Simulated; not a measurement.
## Sensitivity of the gradients in Cu2O with Mn replacing Cu to the input

Cell: a supercell of Cu2O (cuprite type, Pn-3m) built from a structure deposited in the COD (the entry's cell lengths or inner coordinates differ somewhat from later room-temperature determinations), with all atoms left at the host's positions.

```yaml
crystal:
  lattice:
    - [-4.26000, 4.26000, 4.26000]
    - [4.26000, -4.26000, 4.26000]
    - [4.26000, 4.26000, -4.26000]
  atoms:
    - { symbol: Mn, position: [0.25000, 0.25000, 0.25000] }
    - { symbol: Cu, position: [0.75000, 0.75000, 0.25000] }
    - { symbol: Cu, position: [0.75000, 0.25000, 0.75000] }
    - { symbol: Cu, position: [0.25000, 0.75000, 0.75000] }
    - { symbol: Cu, position: [0.75000, 0.50000, 0.50000] }
    - { symbol: Cu, position: [0.25000, 0.00000, 0.50000] }
    - { symbol: Cu, position: [0.25000, 0.50000, 0.00000] }
    - { symbol: Cu, position: [0.75000, 0.00000, 0.00000] }
    - { symbol: Cu, position: [0.50000, 0.50000, 0.75000] }
    - { symbol: Cu, position: [0.00000, 0.00000, 0.75000] }
    - { symbol: Cu, position: [0.00000, 0.50000, 0.25000] }
    - { symbol: Cu, position: [0.50000, 0.00000, 0.25000] }
    - { symbol: Cu, position: [0.50000, 0.75000, 0.50000] }
    - { symbol: Cu, position: [0.00000, 0.25000, 0.50000] }
    - { symbol: Cu, position: [0.00000, 0.75000, 0.00000] }
    - { symbol: Cu, position: [0.50000, 0.25000, 0.00000] }
    - { symbol: O, position: [0.00000, 0.00000, 0.00000] }
    - { symbol: O, position: [0.50000, 0.50000, 0.00000] }
    - { symbol: O, position: [0.50000, 0.00000, 0.50000] }
    - { symbol: O, position: [0.00000, 0.50000, 0.50000] }
    - { symbol: O, position: [0.50000, 0.50000, 0.50000] }
    - { symbol: O, position: [0.00000, 0.00000, 0.50000] }
    - { symbol: O, position: [0.00000, 0.50000, 0.00000] }
    - { symbol: O, position: [0.50000, 0.00000, 0.00000] }
```

Atom numbers follow the list; atoms alike are taken as one site, whose name carries the number of the first.

Reference run. The numbers come from a DFT calculation (PBE, plane waves and PAW, scalar-relativistic, collinear spin, 420 eV cutoff, Γ-centred 3×3×3 k-points, Fermi–Dirac smearing 0.01 eV, cell charge +1). Start moments as typed (μB): 5 on each Mn, none on the rest.

Question: The input is changed as follows: `kpoints.mp_grid.grid`: [3, 3, 3] → [2, 2, 2]; `scf.mixing.preconditioner`: not typed → none. What happens to V_zz (10²¹ V/m²) and η?

Answer: 

| site | atom | V_zz reference | η reference | V_zz changed | η changed |
| --- | --- | --- | --- | --- | --- |
| Mn | 1 | -17.13 | 0.00 | -17.13 | 0.00 |
| Cu2 | 2 | -5.01 | 0.02 | -5.03 | 0.02 |
| Cu5 | 5 | -4.82 | 0.13 | -4.88 | 0.13 |
| Cu6 | 6 | -4.77 | 0.52 | -4.82 | 0.50 |
| O17 | 17 | -2.13 | 0.00 | -2.14 | 0.00 |
| O18 | 18 | 0.42 | 0.26 | 0.41 | 0.25 |

The largest change of V_zz is on Cu5, from -4.82 to -4.88. In per cent, |V_zz| changes by 0 on Mn, 0 to +1 on Cu, +1 on O (all sites that start above 0.5). SCF iterations: 17 and 18. In the changed run the k-mesh is coarser than the standard one, yet the gradients stay close to the reference.

On the reference run: The defect repeats with the cell of 24 atoms, so it feels its images: sites between two images don't show the values beside a lone defect, and zeros or small values of η there can come from the images' arrangement. Cu carries a gradient in the pure host already, so the values there aren't the defect's effect alone. A uniform background compensates the cell's charge. Semilocal functionals underestimate gradients at Cu(I) with two or three neighbours, in Cu₂O by a fifth to nearly a half. With a gap of 0.4 eV on this mesh, small gradients can still move by 0.1 × 10²¹ V/m² or more as the k-mesh gets denser. The neighbours have not yet relaxed around the defect (largest force 0.64 eV/Å), so a real crystal will differ.

Run times: of two timed runs behind this (inputs of 24 atoms), the shorter needed 13 s of wall time and the longer 19 s, on 4 threads of Intel Xeon 6975P-C (Granite Rapids). Launch command: `dft run input.yaml --threads 4 --pin off --max-ram 8192MiB --backend cpu --events-out ev --progress --plain --runs-dir out`. The machines were shared with other jobs. The program was a development build.
